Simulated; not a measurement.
Ca: equation of state with PBEsol

Ca:

```
Ca
1.0
     0.00000    2.79420    2.79420
     2.79420    0.00000    2.79420
     2.79420    2.79420    0.00000
Ca
1
Direct
  0.00000 0.00000 0.00000
```

| Property | Result |
| --- | --- |
| Program | unnamed code |
| Task | equation of state |
| Functional | PBEsol |
| Potentials or basis | built-in PAW earlier set |
| Cutoff | 520 eV |
| Density cutoff | 2080 eV |
| k mesh | 8 × 8 × 8 |
| Occupations | fermi-dirac, width 0.05 eV |
| Spin | no spin polarisation |

```
Equilibrium volume : 40.54 Å³/atom (rough: see the caveat)
Bulk modulus       : 18.0 GPa (rough)
```

Energy against volume, from the lowest point:
```
volume (Å³/atom)  energy (meV/atom)
          41.014               0.00
          41.886               2.08
          42.759               5.99
          43.632              11.56
          44.504              18.66
          45.377              27.15
          46.250              36.89
```

All runs of the series together: 14 s on 2 threads of AMD EPYC 7571 (shared host).

Caveat: the minimum lies near or beyond the end of the volumes run.
